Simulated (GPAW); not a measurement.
The system is CuS.

```xyz
2
Lattice="3.6230 0.0000 0.0000 -1.8115 3.1376 0.0000 0.0000 0.0000 5.4268" Properties=species:S:1:pos:R:3 pbc="T T T"
Cu    0.0000    2.0917    5.3411
S     1.8115    1.0459    4.8388
```

Measurements of this composition are mostly on another form, of space group No. 194.

The cell isn't the ideal one: strain = 0.02.

```yaml
Program: GPAW 26.7.0
Task: relaxation of the atoms
Functional: PBE
Potentials_or_basis: GPAW PAW data sets (gpaw-data 1.2.1)
Cutoff: 600 eV
Basis: pw
k_mesh: 9 × 9 × 5
Occupations: fermi-dirac, width 0.05 eV
Spin: no spin polarisation
```

At the start: volume 30.84 Å³/atom.

Question: Where does the relaxation end?

Answer: Over 6 steps the energy falls by 4.7 meV/atom; space group P3m1 (No. 156, to 0.05 Å).

The path:
| step | energy change (eV) | largest force (eV/Å) |
| --- | --- | --- |
| 1 | 0.0000 | 0.1075 |
| 2 | -0.0005 | 0.1064 |
| 3 | 0.0718 | 0.8051 |
| 4 | -0.0056 | 0.0755 |
| 5 | -0.0080 | 0.0373 |
| 6 | -0.0093 | 0.0131 |

Final structure:
```
Cu S
1.0
     3.62300    0.00000    0.00000
    -1.81150    3.13761    0.00000
     0.00000    0.00000    5.42676
Cu S
1 1
Direct
  0.33333 0.66667 0.99177
  0.66667 0.33333 0.88408
```

Caveat: with these Cu and Au data sets, volumes or pressures lay over 1.5 % or 2 GPa off other programs in two to four cells of ten; the density grid can change from cell to cell, which puts small steps into energies and stress; the real-space grid changes only in steps as the cell moves; this functional lacks dispersion, which binds the layers, so the pressure and a relaxed spacing across them are unreliable; the run has no spin polarisation.

Cost: the PBE relaxation behind this (2 atoms in its input) took 3.2 min of wall time on one thread of Arm Neoverse V1. The host was shared with other jobs.
